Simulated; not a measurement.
# Field gradients of Ag₃P₁₁ from run to run

Cell of run 1: a computed structure from the Materials Project (it need not be an observed phase), atoms as given.

```
Ag P
1.0
     6.51310   -3.79072    0.00000
     6.51310    3.79072    0.00000
    -3.20225    0.00000    5.79597
Ag P
3 11
Direct
  0.29188 0.29188 0.03288
  0.58833 0.58833 0.80045
  0.00062 0.00062 0.00579
  0.81014 0.81014 0.04382
  0.49117 0.49117 0.05214
  0.08305 0.08305 0.72791
  0.26432 0.77689 0.53071
  0.77689 0.26432 0.53071
  0.61310 0.91103 0.50090
  0.91103 0.61310 0.50090
  0.61116 0.05486 0.27147
  0.05486 0.61116 0.27147
  0.35155 0.80792 0.26563
  0.80792 0.35155 0.26563
```

Atom numbers follow the list; atoms alike are taken as one site, whose name carries the number of the first.

All runs are DFT with the program (plane waves and PAW, scalar-relativistic unless spin–orbit coupling is named, Γ-centred meshes, Fermi–Dirac smearing where given) in this cell.

Run 1: PBE, atoms as given; 420 eV, 5×5×5 k-points, smearing 0.05 eV.
Run 2: r2SCAN, atoms as given; 500 eV, 5×5×5 k-points, smearing 0.05 eV.
Run 3: LDA, atoms as given; 420 eV, 5×5×5 k-points, smearing 0.05 eV.

```tsv
run	Ag1 V_zz (η)	Ag3 V_zz (η)	P4 V_zz (η)	P5 V_zz (η)	P6 V_zz (η)
1	-5.67 (0.11)	-5.97 (0.11)	-8.13 (0.90)	8.83 (0.97)	-9.10 (0.76)
```

The results of the other runs, out of order. V_zz in 10²¹ V/m²; 5 of the 10 sets of like atoms are followed.

| result | Ag1 V_zz (η) | Ag3 V_zz (η) | P4 V_zz (η) | P5 V_zz (η) | P6 V_zz (η) |
| --- | --- | --- | --- | --- | --- |
| A | -5.32 (0.15) | -5.57 (0.10) | -7.79 (0.91) | 8.54 (0.98) | -8.74 (0.76) |
| B | -6.44 (0.07) | -6.94 (0.13) | -8.75 (0.90) | 9.35 (0.99) | -9.52 (0.78) |

Q: Which result belongs to which run?

A: A is run 3, B is run 2.

Without spin–orbit coupling (the program notes it for Ag) the gradients can shift by some per cent, and by up to a factor of two, as the program warns. In runs 1, 3 the atoms aren't at the calculated equilibrium (largest force 0.32, 0.47 eV/Å).

Cost: 3 timed runs behind this (inputs of 14 atoms) took 2.5 to 5.1 min of wall time each, on one thread of Arm Neoverse V1. Launch command: `dft run input.yaml --threads 1 --pin off --max-ram 2560MiB --backend cpu --events-out ev --progress --plain --runs-dir out`. The hosts were shared with other jobs. The program was a development build.
